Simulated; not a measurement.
# As (Pm-3m) in the unnamed code: settings compared

Aim: see how the results for As move with the level of theory and the settings. Levels: HSE06, HSE03. Tasks: relaxation of cell and atoms, single point.

All numbers are computed with the unnamed code; they aren't measurements. Logs are shortened: lines on timing, memory, paths and dates and some standing lists are left out, and cuts for length are marked.

**1. Starting point**

It takes space group Pm-3m (No. 221, cubic). Conventional cell: a = 2.704 Å, b = 2.704 Å, c = 2.704 Å, α = 90.00°, β = 90.00°, γ = 90.00°. Around As (site symmetry m-3m) lie 6 As at 2.70 Å.

This isn't the form of As at room conditions, which is rhombohedral.

**2. Relaxation of cell and atoms, HSE06**

The input, input:

```
crystal:
  lattice:
    - [2.7036817444, 0.0, 0.0]
    - [0.0, 2.7036817444, 0.0]
    - [0.0, 0.0, 2.7036817444]
  atoms:
    - { symbol: As, position: [0.5, 0.5, 0.5] }
hamiltonian:
  xc: hse06
  pseudopotentials: { kind: paw }
kpoints:
  mp_grid: { grid: [5, 5, 5] }
scf:
  occupations: { method: fermi_dirac, width: 0.05 }
output:
  forces: true
  stress: true
  eigenvalues: true
  write_density: true
  write_potential: true
  elf: true
  volumetric_format: npy
relax:
  f_tol: 0.01
  max_steps: 40
  cell: { stress_tol: 0.05 }
```

Potentials or basis: unnamed-code PAW.

Standard output:

```text
GPUs: using 1 of 1 available (devices: 1).
Engine: dft, x86_64-unknown-linux-gnu
Pseudopotentials: kind: paw
Pseudopotential: As, paw, valence charge 15, recommended cutoff 420 eV (normal), As.paw
Functional definition: HSE06
  parameter a = 0.25
  parameter omega = 0.11/bohr
  exchange = pbe_x - a*pbe_x_sr(omega) + a*exact_x_sr(omega)
  correlation = pbe_c
device memory: the entry about to start is reckoned to put 0.5 GiB on a device that reports 62.6 GiB free (of which the cap on the GPU budget leaves the run 18.0 GiB)
GPU FFT provider: cuFFT
GPU libraries: cuBLAS 13.8.2, cuFFT 12.4.0, cuSOLVER 12.3.4
Crystal: 1 atoms, lattice volume = 19.764 Å³
Basis set: ecut = 420 eV, 389 PW (Γ), exchange–correlation on 40×40×40 points (8 copies of the dense FFT grid, shifted against one another)
Bands: 12, of which v1, the nominal top of the filled ones, is band 8 counted from 1 (7 counted from 0)
Symmetry: 48 space group operations
Space group: Pm-3m (ITA 221), of the structure as read, at distance tolerance 2.7e-5 Å
k-points: 10 of 125
Non-local potential: As, projectors of the file, l = 0: 2, l = 1: 2, l = 2: 3, l = 3: 1
PAW form: soft (Blöchl's): semilocal exchange-correlation on the pseudo side does not see the compensation charge
PAW frozen core: As, regenerated for the run's functional, and the local potential with it (the file was generated under x = pbe(κ = 0.804, μ = 0.2195149727645171), c = pbe(β = 0.06672455060314922))
PAW one-centre angular grid: As, 590 points (default); XC on 64 Gauss nodes
Initial density: superposition of atomic densities (neutral atoms: chi_scale 0, normalization atom), corrected by the library's trained network
Initial wavefunctions: pseudopotential atomic-orbital guess
GPU buffer pool allocated for 8000 grid points (all kernels)
GPU transforms: local potential and band sums: pruned to the plane-wave sphere, on 18×18×18
Functional: x = pbe(κ = 0.804, μ = 0.2195149727645171), c = pbe(β = 0.06672455060314922), warm-up for x = pbe(κ = 0.804, μ = 0.2195149727645171) + 0.25 (exact − pbe) at short range (hse, ω = 0.20786987370883472 Å⁻¹), c = pbe(β = 0.06672455060314922); HSE06 as pw.x's `hse` composes it (authors' and Libxc's form: `xc: wpbeh`)
SCF iter   1: F=—  HF=-4855.894066 eV  |F-HF|=—  |Δ(HF+E_count)|=         —  Δρ=9.12e-4  dr2=6.40e-5  ethr=1.77e-3  ⟨swp⟩=7.4  Hψ=512  notcnv=0
preconditioner: auto → none  [insulator: Δε(μ)=0.958 eV  Ē_g=15.061 eV  σ=0.050 eV  W_gap=0.55  n_scr=6 (ndim 8)  ℏωp=18.7 eV  f_vac=0.001  D(μ)=1.64/eV (n_scr^D=18)]
SCF iter   2: F=—  HF=-4855.894155 eV  |F-HF|=—  |Δ(HF+E_count)|=   8.88e-5  Δρ=4.82e-4  dr2=1.99e-5  ethr=4.27e-7  ⟨swp⟩=4.0  Hψ=347  notcnv=0
SCF iter   3: F=—  HF=-4855.894189 eV  |F-HF|=—  |Δ(HF+E_count)|=   3.42e-5  Δρ=1.88e-4  dr2=2.89e-6  ethr=1.33e-7  ⟨swp⟩=3.0  Hψ=211  notcnv=0
iter 4 solved again at ethr=2.14e-11 eV; its pass at ethr=1.93e-8 eV (dr2=3.21e-9 eV) is discarded
SCF iter   4: F=—  HF=-4855.894196 eV  |F-HF|=—  |Δ(HF+E_count)|=   6.95e-6  Δρ=6.58e-6  dr2=4.00e-9  ethr=2.14e-11  ⟨swp⟩=4.0  Hψ=510  notcnv=0
SCF iter   5: F=—  HF=-4855.894196 eV  |F-HF|=—  |Δ(HF+E_count)|=   1.53e-8  Δρ=7.49e-7  dr2=5.07e-11  ethr=2.14e-11  ⟨swp⟩=3.0  Hψ=270  notcnv=0
SCF iter   6: F=-4855.894196 eV  HF=-4855.894196 eV  |F-HF|=3.64e-12  |Δ(HF+E_count)|=  1.82e-10  Δρ=8.69e-8  dr2=8.14e-13  ethr=1.00e-12  ⟨swp⟩=3.0  Hψ=210  notcnv=0
SCF 1 converged in 6 iterations: F = -4855.894196 eV  dr2 = 8.14e-13
device memory: the entry about to start is reckoned to put 1.1 GiB on a device that reports 69.0 GiB free (of which the cap on the GPU budget leaves the run 18.0 GiB)
GPU FFT provider: cuFFT
GPU libraries: cuBLAS 13.8.2, cuFFT 12.4.0, cuSOLVER 12.3.4
Initial density: handed on by an earlier stage of this run
Initial wavefunctions: those handed on with the density
GPU buffer pool allocated for 8000 grid points (all kernels)
GPU transforms: local potential and band sums: pruned to the plane-wave sphere, on 18×18×18
Functional: x = pbe(κ = 0.804, μ = 0.2195149727645171) + 0.25 (exact − pbe) at short range (hse, ω = 0.20786987370883472 Å⁻¹), c = pbe(β = 0.06672455060314922); HSE06 as pw.x's `hse` composes it (authors' and Libxc's form: `xc: wpbeh`)
Exchange kernel: α = 0.2500, screened, ω = 0.2079 Å⁻¹, Wigner–Seitz truncation, v(0) = 1010.3610 eV·Å³, q-mesh 5×5×5, nearest image of the exchange supercell L = 13.52 Å, pair-density grid 12×12×12, without the augmentation charges, whose exchange is taken in its separable form by FFT convolution over the k-point mesh (sized by the pseudopotential files, 18×18×18 at the most), smooth part of the exact exchange by density-matrix convolution in up to 810.0 MiB of GPU memory as planned if the GPU has room (build and FFT work areas not counted)
Frozen-core exchange: fock
iter 1 solved again at ethr=1.60e-5 eV; its pass at ethr=1.00e-1 eV (dr2=2.40e-3 eV) is discarded
SCF iter   1: F=—  HF=-4856.928607 eV  |F-HF|=—  |Δ(HF+E_count)|=         —  Δρ=6.85e-3  dr2=3.38e-3  ethr=1.60e-5  ⟨swp⟩=4.3  Hψ=681  notcnv=0
preconditioner: auto → none  [insulator: Δε(μ)=1.226 eV  Ē_g=16.522 eV  σ=0.050 eV  W_gap=0.62  n_scr=6 (ndim 8)  ℏωp=18.7 eV  f_vac=0.000  D(μ)=1.83/eV (n_scr^D=26)]
SCF iter   2: F=—  HF=-4856.925118 eV  |F-HF|=—  |Δ(HF+E_count)|=   3.49e-3  Δρ=3.60e-3  dr2=1.10e-3  ethr=1.60e-5  ⟨swp⟩=3.0  Hψ=360  notcnv=0
SCF iter   3: F=—  HF=-4856.924885 eV  |F-HF|=—  |Δ(HF+E_count)|=   2.34e-4  Δρ=9.80e-4  dr2=7.89e-5  ethr=7.21e-6  ⟨swp⟩=3.0  Hψ=245  notcnv=0
SCF iter   4: F=—  HF=-4856.924873 eV  |F-HF|=—  |Δ(HF+E_count)|=   1.13e-5  Δρ=2.05e-4  dr2=2.91e-6  ethr=5.12e-7  ⟨swp⟩=3.0  Hψ=269  notcnv=0
SCF iter   5: F=-4856.924870 eV  HF=-4856.924871 eV  |F-HF|=1.18e-6  |Δ(HF+E_count)|=   2.53e-6  Δρ=2.24e-5  dr2=7.31e-8  ethr=1.90e-8  ⟨swp⟩=4.0  Hψ=304  notcnv=0
SCF 2 stopped early in 5 iterations: F = -4856.924870 eV  dr2 = 7.31e-8
hybrid outer 1: dexx = +3.506e-3 eV, tail = 4.57e-5 eV
GPU FFT provider: cuFFT
GPU libraries: cuBLAS 13.8.2, cuFFT 12.4.0, cuSOLVER 12.3.4
[... 110 lines left out ...]
SCF iter   2: F=-4856.925391 eV  HF=-4856.925391 eV  |F-HF|=9.09e-13  |Δ(HF+E_count)|=  7.28e-12  Δρ=1.19e-7  dr2=1.31e-12  ethr=1.00e-12  ⟨swp⟩=3.5  Hψ=230  notcnv=0
SCF 10 converged in 2 iterations: F = -4856.925391 eV  dr2 = 1.31e-12
  Residual-converged pass: ⟨swp⟩=3.8  Hψ=305  notcnv=0  max |occ|·‖R‖ = 9.9e-9 eV (tolerance 1.0e-8 eV)  dr2=1.21e-12  dr2_onsite=5.65e-13  max |Δocc| = 2.1e-13
hybrid outer 3: dexx = +4.885e-12 eV, tail = 3.97e-12 eV, Δε = 9.71e-6 eV (about 1.36e-6 eV left of the loop's levels), ΔF = 3.37e-29 eV/Å (tail inf)
relax step   3: F+E_penalty+E_count = -4856.92539107 eV  Δ(F+E_penalty+E_count) = -1.893e-5 eV  max|allowed force component| = 0.000e0 eV/Å  Δτ_max = 0.0000 Å  P = -0.002 GPa  Ω = 19.623 Å³  energy of the carried Pulay correction = +3.448e-5 eV  (12 SCF iters, accepted)
device memory: the entry about to start is reckoned to put 1.1 GiB on a device that reports 60.6 GiB free (of which the cap on the GPU budget leaves the run 18.0 GiB)
GPU FFT provider: cuFFT
GPU libraries: cuBLAS 13.8.2, cuFFT 12.4.0, cuSOLVER 12.3.4
GPU buffer pool allocated for 8000 grid points (all kernels)
GPU transforms: local potential and band sums: pruned to the plane-wave sphere, on 18×18×18
Exchange kernel: α = 0.2500, screened, ω = 0.2079 Å⁻¹, Wigner–Seitz truncation, v(0) = 1009.8649 eV·Å³, q-mesh 5×5×5, nearest image of the exchange supercell L = 13.49 Å, pair-density grid 12×12×12, without the augmentation charges, whose exchange is taken in its separable form by FFT convolution over the k-point mesh (sized by the pseudopotential files, 18×18×18 at the most), smooth part of the exact exchange by density-matrix convolution in up to 808.8 MiB of GPU memory as planned if the GPU has room (build and FFT work areas not counted)
Frozen-core exchange: fock
iter 1 solved again at ethr=8.07e-12 eV; its pass at ethr=1.00e-1 eV (dr2=1.21e-9 eV) is discarded
SCF iter   1: F=—  HF=-4856.925334 eV  |F-HF|=—  |Δ(HF+E_count)|=         —  Δρ=6.27e-6  dr2=3.86e-9  ethr=8.07e-12  ⟨swp⟩=13.4  Hψ=970  notcnv=1
preconditioner: auto → none  [insulator: Δε(μ)=1.518 eV  Ē_g=17.005 eV  σ=0.050 eV  W_gap=0.66  n_scr=6 (ndim 8)  ℏωp=18.7 eV  f_vac=0.000  D(μ)=1.89/eV (n_scr^D=26)]
SCF iter   2: F=—  HF=-4856.925334 eV  |F-HF|=—  |Δ(HF+E_count)|=   2.28e-7  Δρ=7.48e-6  dr2=6.00e-9  ethr=8.07e-12  ⟨swp⟩=6.7  Hψ=522  notcnv=0  defer=15
SCF iter   3: F=—  HF=-4856.925334 eV  |F-HF|=—  |Δ(HF+E_count)|=  6.71e-10  Δρ=3.93e-6  dr2=1.28e-9  ethr=8.07e-12  ⟨swp⟩=5.5  Hψ=412  notcnv=0  defer=8
iter 4 solved again at ethr=1.00e-12 eV; its pass at ethr=8.07e-12 eV (dr2=3.93e-11 eV) is discarded
SCF iter   4: F=—  HF=-4856.925334 eV  |F-HF|=—  |Δ(HF+E_count)|=  2.13e-10  Δρ=4.42e-7  dr2=4.06e-11  ethr=1.00e-12  ⟨swp⟩=2.0  Hψ=595  notcnv=0
SCF iter   5: F=-4856.925334 eV  HF=-4856.925334 eV  |F-HF|=6.37e-12  |Δ(HF+E_count)|=  2.20e-10  Δρ=3.60e-8  dr2=2.50e-13  ethr=1.00e-12  ⟨swp⟩=3.0  Hψ=270  notcnv=0
SCF 11 stopped early in 5 iterations: F = -4856.925334 eV  dr2 = 2.50e-13
hybrid outer 1: dexx = +3.014e-7 eV, tail = 7.01e-10 eV
GPU FFT provider: cuFFT
GPU libraries: cuBLAS 13.8.2, cuFFT 12.4.0, cuSOLVER 12.3.4
GPU buffer pool allocated for 8000 grid points (all kernels)
GPU transforms: local potential and band sums: pruned to the plane-wave sphere, on 18×18×18
Exchange kernel: α = 0.2500, screened, ω = 0.2079 Å⁻¹, Wigner–Seitz truncation, v(0) = 1009.8649 eV·Å³, q-mesh 5×5×5, nearest image of the exchange supercell L = 13.49 Å, pair-density grid 12×12×12, without the augmentation charges, whose exchange is taken in its separable form by FFT convolution over the k-point mesh (sized by the pseudopotential files, 18×18×18 at the most), smooth part of the exact exchange by density-matrix convolution in up to 808.8 MiB of GPU memory as planned if the GPU has room (build and FFT work areas not counted)
Frozen-core exchange: fock
SCF iter   1: F=—  HF=-4856.925334 eV  |F-HF|=—  |Δ(HF+E_count)|=         —  Δρ=2.59e-7  dr2=5.27e-12  ethr=2.34e-11  ⟨swp⟩=10.1  Hψ=487  notcnv=0
SCF iter   2: F=-4856.925334 eV  HF=-4856.925334 eV  |F-HF|=1.82e-12  |Δ(HF+E_count)|=  5.46e-12  Δρ=1.49e-7  dr2=1.80e-12  ethr=1.00e-12  ⟨swp⟩=2.2  Hψ=197  notcnv=0
SCF 12 converged in 2 iterations: F = -4856.925334 eV  dr2 = 1.80e-12
  Residual-converged pass: ⟨swp⟩=3.9  Hψ=317  notcnv=0  max |occ|·‖R‖ = 9.6e-9 eV (tolerance 1.0e-8 eV)  dr2=1.87e-12  dr2_onsite=1.19e-13  max |Δocc| = 1.7e-13
hybrid outer 2: dexx = +6.439e-12 eV, tail = 4.67e-12 eV, Δε = 1.49e-5 eV (about 1.95e-6 eV left of the loop's levels)
relax step   4: F+E_penalty+E_count = -4856.92533397 eV  Δ(F+E_penalty+E_count) = +5.710e-5 eV  max|allowed force component| = 0.000e0 eV/Å  Δτ_max = 0.0000 Å  P = +0.000 GPa  Ω = 19.623 Å³  stress off target by 2.09e-4 GPa  SCF on the basis re-selected at this cell (its energy is not comparable with the rows above)  (7 SCF iters)
basis re-selected at this cell: Δ(F+E_penalty+E_count) = +5.710e-5 eV, ΔP = +0.002 GPa vs the last step (what re-selecting the basis moved, of the pressure what is left beyond the Pulay correction that the steps carried, after the strain that the cell walked since its last selection, with what the two solves' SCF thresholds leave and, on support functions, any second-order correction that the steps lacked; it is no measure of the basis error at this ecutwfc). This SCF's stress stands 2.09e-4 GPa from its target on what of the cell is left free (relax.cell.stress_tol is 5.00e-2 GPa) and its largest allowed force component is 0.00e0 eV/Å (relax.f_tol is 1.00e-2 eV/Å): within both
hybrid SCF converged: 2 outer / 7 inner (+0 warm-up), last move |dexx| = 6.44e-12 eV, tail = 4.67e-12 eV
Stability not checked: this state was not tested for a lower state beside it, because the functional holds exact exchange (a hybrid, or Hartree-Fock), whose exchange loop this test does not read (fock_operator; see scf.lower_state_search)
Free energy (F): -4856.925334 eV
Frozen-core exchange: fock
Harris-Foulkes:  -4856.925334 eV  (|F-HF|=1.82e-12)
Internal energy: -4856.911623 eV  (E = F + TS)
E sigma→0 (E₀):  -4856.918479 eV
Entropy (-TS):   -0.013711 eV (-13.711 meV/atom)
Fermi energy:    11.815356 eV
--- Per-component energies (eV) ---
  E_band       = -257.335182
  E_kinetic    = 101.707871
  E_local      = -1539.741335  (includes V_loc(G=0)·N_el)
  E_nonlocal   = -671.210524
  E_hartree    = 870.765673
  E_xc         = -64.092747
  E_vxc        = -63.787882  (∫ρ·V_xc dr)
  E_exx        = -60.942422  (= α·E_x^exact, valence–valence)
  E_paw        = -1788.578869  (= ΣΔE_a)
  E_vpaw       = 296.050197  (= ΣTr[D̂ρ^β])
  E_aug_tail   = 0.000008  (compensation charges beyond the density's cutoff)
  E_ewald      = -1704.059034
  E_core_change = -0.760244  (= ΣΔE_core)
  E_smearing   = -0.013711  (= −TS)
  E_closure    = -0.000000  (closes the sum)
  Σ components = -4856.925334   (vs F -4856.925334, Δ=-9.09e-13)
--- Forces (eV/Å), atoms counted from 1 ---
  atom   1  As    -0.00000000     0.00000000    -0.00000000
  max |Σ_I F_I| component: 1.68e-29 eV/Å
--- Stress (GPa, compression-positive) ---
        0.000209       0.000000      -0.000000
        0.000000       0.000209       0.000000
       -0.000000       0.000000       0.000209
  P = ⅓ Tr σ = 0.0002 GPa (0.002 kbar)
--- Band table (eV; the first three rows and the last of 10) ---
  k-point 0: bands = ["-28.1963", "-28.1963", "-28.0808", "-28.0808", "-28.0808", "-5.0917", "16.4393", "16.4393", "16.4393", "20.8574", "20.8574", "23.1063"]
  k-point 1: bands = ["-28.1947", "-28.1638", "-28.0907", "-28.0907", "-28.0799", "-4.2830", "10.5720", "17.1621", "17.1621", "21.5907", "23.1184", "28.4291"]
  k-point 2: bands = ["-28.1921", "-28.1110", "-28.1067", "-28.1067", "-28.0786", "-2.1869", "4.8619", "18.7360", "18.7360", "23.4087", "25.4644", "28.4590"]
  k-point 9: bands = ["-28.1346", "-28.1342", "-28.1342", "-28.0603", "-28.0603", "3.8611", "9.6206", "9.6206", "10.8514", "18.5303", "19.3735", "19.3735"]
--- Relaxed structure (3 steps of the walk, 3 accepted, 1 SCFs on fresh bases) ---
  F+E_penalty+E_count = -4856.92533397 eV   max|allowed force component| = 0.000e0 eV/Å   (the final SCF, on the basis selected at the relaxed cell)
  cell:  # Å, volume = 19.6234 Å³
    - [2.697270848262121, 1.1555579666323415e-33, -6.419766481290786e-35]
    - [1.1555579666323415e-33, 2.697270848262121, 5.135813185032629e-34]
    - [-9.62964972193618e-35, 5.135813185032629e-34, 2.697270848262121]
  atoms:
    - { symbol: As, position: [0.49999999999999994, 0.49999999999999994, 0.49999999999999994] }
```

Wall time 16 s (1 × NVIDIA H100 80GB HBM3 with 2 threads of AMD EPYC 7R13 (Zen 3), shared host); peak memory 1.5 GiB.

Results:

- Free energy: -4856.9253 eV
- Relaxed volume: 19.62 Å³/atom
- Relaxed cell: a = 2.697 Å, b = 2.697 Å, c = 2.697 Å, α = 90.00°, β = 90.00°, γ = 90.00°
- Space group after relaxing (to 0.05 Å): Pm-3m (No. 221)
- Energy gained by relaxing: 0.2 meV/atom
- Ionic steps: 4
- Pressure after relaxing: 0.0 GPa
- Band gap on the k mesh: none (metal or under the smearing width)

Step by step:
```tsv
step	energy change (eV)	largest force (eV/Å)	volume (Å³)
1	0.0000	0.0000	19.76
2	-0.0003	0.0000	19.57
3	-0.0003	0.0000	19.62
4	-0.0002	0.0000	19.62
```

Final structure:
```cif
data_structure
_symmetry_space_group_name_H-M 'P 1'
_symmetry_Int_Tables_number 1
_cell_length_a 2.6973
_cell_length_b 2.6973
_cell_length_c 2.6973
_cell_angle_alpha 90.000
_cell_angle_beta 90.000
_cell_angle_gamma 90.000
_cell_volume 19.62
loop_
_atom_site_label
_atom_site_type_symbol
_atom_site_fract_x
_atom_site_fract_y
_atom_site_fract_z
_atom_site_occupancy
As1 As 0.50000 0.50000 0.50000 1
```

Caveat: the k mesh is coarse (spacing up to 0.46 Å⁻¹), so the values aren't converged, least of all with exact exchange; the plane-wave basis is chosen anew once the cell has moved, so the energies of steps on either side of that aren't comparable; the PAW data sets come from PBE, with cores solved anew for the run's functional, which leaves a small shift of forces and pressure.

(Continued in part 2 of 2.)
